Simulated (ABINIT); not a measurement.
# HfS2 (P-3m1) in ABINIT: notebook, part 2 of 2

ABINIT 10.8.3 (patched build). Earlier steps stand in the parts before.

## Step 3: Single point, LDA

Input file run.abi:

```
pp_dirpath "./"
pseudos "Hf.LDA_PW-JTH.xml, S.LDA_PW-JTH.xml"

acell 3*1.0 Angstrom
rprim
     3.6396641800     0.0000000000     0.0000000000
    -1.8198320900     3.1520416411     0.0000000000
     0.0000000000     0.0000000000     6.0555624700
ntypat 2
znucl 72 16
natom 3
typat 1 2 2
xred
     0.0000000000     0.0000000000     0.0000000000
     0.3333333333     0.6666666667     0.2360479500
     0.6666666667     0.3333333333     0.7639520500

ecut 15.0
pawecutdg 30.0

kptopt 1
ngkpt 6 6 4
nshiftk 1
shiftk 0.0 0.0 0.0

ixc 7

nband 16
occopt 3
tsmear 0.00183747

nstep 100
tolvrs 1.0e-9

iomode 3
prtwf 0
prteig 0
prtebands 0
enunit 1
prtvol 2
prtden 1
prtvha 1
prtvclmb 1
prtpot 1
```

Potentials or basis: JTH PAW LDA v2.0.

The run is started by

```bash
> abinit run.abi > log 2>&1
```

run.abo:

```text
.Version 10.8.3 of ABINIT
 Symmetries : space group P-3 m 1 (#164); Bravais hP (primitive hexag.)
================================================================================
 Values of the parameters that define the memory need of the present run
     intxc =       0    ionmov =       0      iscf =      17    lmnmax =      18
     lnmax =       6     mgfft =      40  mpssoang =       3    mqgrid =    3001
     natom =       3  nloc_mem =       2    nspden =       1   nspinor =       1
    nsppol =       1      nsym =      12    n1xccc =       1    ntypat =       2
    occopt =       3   xclevel =       1
       mpw =        1320          nfft =       23040          nkpt =          24
 PAW method is used; the additional fine FFT grid is defined by:
   mgfftf=        60    nfftf =     77760
================================================================================
================================================================================

--------------------------------------------------------------------------------
------------- Echo of variables that govern the present computation ------------
--------------------------------------------------------------------------------
 -outvars: echo values of preprocessed input variables --------
            acell      1.8897261259E+00  1.8897261259E+00  1.8897261259E+00 Bohr
              amu      1.78490000E+02  3.20660000E+01
             ecut      1.50000000E+01 Hartree
           enunit           1
              ixc           7
         kptrlatt        6    0    0      0    6    0      0    0    4
          kptrlen      4.12678109E+01
            natom           3
            nband          16
[... 372 lines left out ...]
iteration_state     : {dtset: 1, }
comment             : 'Components of total free energy, including PAW core contributions'
Total energy        : -1.58656792894508E+04
Total energy DC     : -1.58656792908412E+04
Total energy (eV)   : -4.31727127200106E+05
Total energy DC (eV): -4.31727127237941E+05
...

 Cartesian components of stress tensor (hartree/bohr^3)
  sigma(1 1)=  1.73654315E-04  sigma(3 2)=  0.00000000E+00
  sigma(2 2)=  1.73654315E-04  sigma(3 1)=  0.00000000E+00
  sigma(3 3)=  1.24889808E-04  sigma(2 1)=  0.00000000E+00

-Cartesian components of stress tensor (GPa)         [Pressure= -4.6309E+00 GPa]
- sigma(1 1)=  5.10908634E+00  sigma(3 2)=  0.00000000E+00
- sigma(2 2)=  5.10908635E+00  sigma(3 1)=  0.00000000E+00
- sigma(3 3)=  3.67438501E+00  sigma(2 1)=  0.00000000E+00

== END DATASET(S) ==============================================================
================================================================================

 -outvars: echo values of variables after computation  --------
            acell      1.8897261259E+00  1.8897261259E+00  1.8897261259E+00 Bohr
           etotal     -7.1187473160E+01
            fcart      2.6099229997E-29 -4.5205192393E-29 -0.0000000000E+00
                       1.0439691999E-28  1.8082076957E-28 -5.0921334417E-03
                      -1.3049614998E-28 -1.3561557718E-28  5.0921334417E-03
            rprim      3.6396641800E+00  0.0000000000E+00  0.0000000000E+00
                      -1.8198320900E+00  3.1520416411E+00  0.0000000000E+00
                       0.0000000000E+00  0.0000000000E+00  6.0555624700E+00
           strten      1.7365431514E-04  1.7365431530E-04  1.2488980811E-04
                       0.0000000000E+00  0.0000000000E+00  0.0000000000E+00
           xangst      0.0000000000E+00  0.0000000000E+00  0.0000000000E+00
                      -4.5901713174E-16  2.1013610941E+00  1.4294031071E+00
                       1.8198320900E+00  1.0506805470E+00  4.6261593629E+00
             xred      0.0000000000E+00  0.0000000000E+00  0.0000000000E+00
                       3.3333333333E-01  6.6666666667E-01  2.3604795000E-01
                       6.6666666667E-01  3.3333333333E-01  7.6395205000E-01
 Calculation completed.
```

What came out:

- Free energy: -1937.1098 eV
- Largest force: 0.262 eV/Å
- Band gap on the k mesh: 1.07 eV, indirect (least direct gap 1.84 eV)
- Valence electrons inside the program's atomic spheres: Hf 9.43; S 3.61

Forces in eV/Å, atoms in the order of the input:
```
Hf   0.000  0.000  0.000
S    0.000  0.000 -0.262
S    0.000  0.000  0.262
```

Caveat: the cutoff is too short for stress, so the log's stress isn't used; spin-orbit coupling is left out, which moves the levels of the heavy elements.

## Step 4: Single point, LDA

Input file run.abi:

```
# Pseudopotentials
pp_dirpath "./"
pseudos "Hf.upf, S.upf"

# Structure
acell 3*1.0
rprim
     6.8779684858     0.0000000000     0.0000000000
    -3.4389842429     5.9564954351     0.0000000000
     0.0000000000     0.0000000000    11.4433545989
ntypat 2
znucl 72 16
natom 3
typat 1 2 2
xred
     0.0000000000     0.0000000000     0.0000000000
     0.3333333333     0.6666666667     0.2360479500
     0.6666666667     0.3333333333     0.7639520500

# Plane-wave basis
ecut 25.0

# k points
kptopt 1
ngkpt 6 6 4
nshiftk 1
shiftk 0.0 0.0 0.0

# Exchange and correlation
ixc 7

# Bands and occupations
nband 16
occopt 3
tsmear 0.05 eV

# SCF cycle
nstep 100
tolvrs 1.0e-10

# Output
iomode 3
prtwf 0
prtden 0
prteig 0
prtebands 0
enunit 2
```

Potentials or basis: PseudoDojo NC SR LDA v0.4.1 standard.

The run is started by

```bash
> abinit run.abi > log 2>&1
```

The run converged. Its results:

```yaml
Free_energy: -2142.5657 eV
Largest_force: 0.311 eV/Å
Band_gap_on_the_k_mesh: 1.07 eV, indirect (least direct gap 1.84 eV)
Valence_electrons_inside_the_program's_atomic_spheres: Hf 8.34; S 3.94
```

Forces on the atoms (eV/Å):
```
Hf   0.000  0.000  0.000
S    0.000  0.000 -0.311
S    0.000  0.000  0.311
```

Levels at points of the mesh, in eV from the valence-band top:
| k point | band 10 | band 11 | band 12 | band 13 | band 14 | band 15 |
| --- | --- | --- | --- | --- | --- | --- |
| (0.00, 0.00, 0.00) | -0.04 | 0.00 | 0.00 | 1.91 | 1.91 | 2.57 |
| (0.50, 0.00, 0.00) | -2.40 | -1.75 | -1.21 | 1.22 | 3.93 | 3.93 |
| (0.00, 0.00, 0.50) | -1.65 | -0.09 | -0.09 | 1.88 | 1.88 | 2.83 |
| (0.50, 0.00, 0.50) | -2.28 | -1.03 | -0.87 | 1.07 | 3.92 | 3.97 |

Caveat: the cutoff is too short for stress, so the log's stress isn't used; spin-orbit coupling is left out, which moves the levels of the heavy elements.

## Step 5: Single point, PBE

Input file run.abi:

```
pp_dirpath "./"
pseudos "Hf.upf, S.upf"

acell 3.63966418 3.63966418 6.05556247 Angstrom
rprim
     1.0000000000     0.0000000000     0.0000000000
    -0.5000000000     0.8660254038     0.0000000000
     0.0000000000     0.0000000000     1.0000000000
ntypat 2
znucl 72 16
natom 3
typat 1 2 2
xred
     0.0000000000     0.0000000000     0.0000000000
     0.3333333333     0.6666666667     0.2360479500
     0.6666666667     0.3333333333     0.7639520500

ecut 25.0

kptopt 1
ngkpt 6 6 4
nshiftk 1
shiftk 0.0 0.0 0.0

ixc 11

nband 16
occopt 3
tsmear 0.05 eV

nstep 100
tolvrs 1.0e-10

iomode 3
prtwf 0
prtden 0
prteig 0
prtebands 0
enunit 1
```

Potentials or basis: PseudoDojo NC SR PBE v0.4.1 standard.

The run is started by

```bash
> abinit run.abi > log 2>&1
```

The run converged. Its results:

```
Free energy                                           : -2140.4388 eV
Largest force                                         : 0.189 eV/Å
Band gap on the k mesh                                : 1.24 eV, indirect (least direct gap 2.00 eV)
Valence electrons inside the program's atomic spheres : Hf 8.33; S 3.96
```

Forces in eV/Å, atoms in the order of the input:
```
Hf   0.000  0.000  0.000
S    0.000  0.000  0.189
S    0.000  0.000 -0.189
```

Levels at points of the mesh, in eV from the valence-band top:
| k point | band 8 | band 9 | band 10 | band 11 | band 12 | band 13 | band 14 | band 15 | band 16 |
| --- | --- | --- | --- | --- | --- | --- | --- | --- | --- |
| (0.00, 0.00, 0.00) | -2.71 | -2.71 | -0.02 | 0.00 | 0.00 | 2.08 | 2.08 | 2.76 | 5.57 |
| (0.50, 0.00, 0.00) | -2.80 | -2.40 | -2.34 | -1.70 | -1.19 | 1.38 | 4.12 | 4.13 | 6.42 |
| (0.00, 0.00, 0.50) | -2.68 | -2.68 | -1.55 | -0.09 | -0.09 | 2.05 | 2.05 | 3.01 | 5.94 |
| (0.50, 0.00, 0.50) | -3.26 | -2.50 | -2.23 | -1.02 | -0.86 | 1.24 | 4.11 | 4.17 | 5.91 |

Caveat: the cutoff is too short for stress, so the log's stress isn't used; spin-orbit coupling is left out, which moves the levels of the heavy elements; this functional lacks dispersion, which binds the layers, so the pressure and a relaxed spacing across them are unreliable. A hybrid or GW would open this gap; PBE tends to underestimate it.

## Step 6: The runs side by side

```csv
level,potentials or basis,cutoff (eV),fine-grid cutoff,gap on the mesh (eV),largest force (eV/Å)
LDA,PseudoDojo NC SR LDA v0.4.1 standard,680,-,1.07,0.31
LDA,JTH PAW LDA v2.0,408,816.342 eV,1.07,0.26
PBE,PseudoDojo NC SR PBE v0.4.1 standard,680,-,1.24,0.19
```

Alike in all rows: task single point; no spin polarisation; cell as given; k mesh 6 × 6 × 4; smearing fermi-dirac 0.05 eV.

Caveats: spin-orbit coupling is left out, which moves the levels of the heavy elements; this functional lacks dispersion, which binds the layers, so the pressure and a relaxed spacing across them are unreliable (some runs).

Total energies depend on the potentials used, so only differences within one code and one set of settings carry meaning.

## Step 7: Comparison with measurements

Step 2. Against the measured gap of HfS2, 1.96 eV (indirect; quoted in “Stress-Tuned Optical Transitions in Layered 1T-MX2 (M= Hf, Zr, Sn; X= S, Se) Crystals”, 2022, arxiv:2210.12074), the calculated 1.07 eV is off by -0.89 eV. Spin-orbit coupling on Hf is left out. The value is that of LDA on a finite k mesh, which can miss the band edges, without temperature or zero-point motion. Semilocal functionals fall short of measured gaps as a rule. The cell is a database's relaxed one, not the measured one, which moves gaps too.

Step 3. Measured gap of HfS2: 1.96 eV (indirect; quoted in “Stress-Tuned Optical Transitions in Layered 1T-MX2 (M=Hf, Zr, Sn; X=S, Se) Crystals”, 2022, pmc:9565717). This calculation gives 1.07 eV (-0.89 eV). Spin-orbit coupling on Hf is left out. The value is that of LDA on a finite k mesh, which can miss the band edges, without temperature or zero-point motion. Semilocal functionals fall short of measured gaps as a rule. The cell is a database's relaxed one, not the measured one, which moves gaps too.

Step 4. A measured gap of HfS2 is 1.96 eV (indirect; quoted in “Stress-Tuned Optical Transitions in Layered 1T-MX2 (M=Hf, Zr, Sn; X=S, Se) Crystals”, 2022, pmc:9565717); the calculated 1.07 eV misses it by -0.89 eV. Spin-orbit coupling on Hf is left out. The value is that of LDA on a finite k mesh, which can miss the band edges, without temperature or zero-point motion. Semilocal functionals fall short of measured gaps as a rule. The cell is a database's relaxed one, not the measured one, which moves gaps too.
